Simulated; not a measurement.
**Two states of NiF$_{2}$**

```xyz
6
Lattice="4.6182 0.0000 0.0000 0.0000 4.6182 0.0000 0.0000 0.0000 3.0628" Properties=species:S:1:pos:R:3 pbc="T T T"
Ni    0.0000    0.0000    0.0000
Ni    2.3091    2.3091    1.5314
F     1.3910    1.3910    0.0000
F     0.9181    3.7001    1.5314
F     3.2272    3.2272    0.0000
F     3.7001    0.9181    1.5314
```

Method: PBE, with U_eff = 4.29 eV on Ni d (all-electron-ortho-atomic projectors); PAW, plane waves to 420 eV, 4×4×6 (shifted by 0, 0, 0.5 steps) mesh, fermi-dirac occupations (width 0.1 eV), atoms fixed.

State A: Ni1 up, Ni2 up (collinear spin). State B: Ni1 up, Ni2 down (collinear spin).

Problem. Compare the two self-consistent states.

Solution. State B is lower by 9.9 meV an atom at zero smearing.

| state | free energy (meV/atom) | largest moment in a small sphere (μB) | net moment (μB/cell) | gap on mesh (eV) | pressure (GPa) | largest force (eV/Å) |
| --- | --- | --- | --- | --- | --- | --- |
| A | 9.9 | 1.73 | 4.00 | 3.61 | 9.5 | 0.14 |
| B | 0.0 | 1.71 | 0.00 | 4.31 | 9.1 | 0.12 |

Origin: a database entry at a rescaled volume. Caveats: gaps of Fe, Co and Ni magnets come out low on these datasets; an odd or shifted mesh can miss the band edges, so this level's true gap may be smaller.

Of two timed runs behind this (inputs of 6 atoms), the shorter needed 49 s of wall time and the longer 55 s, on one thread (processor not recorded). The program was a development build.
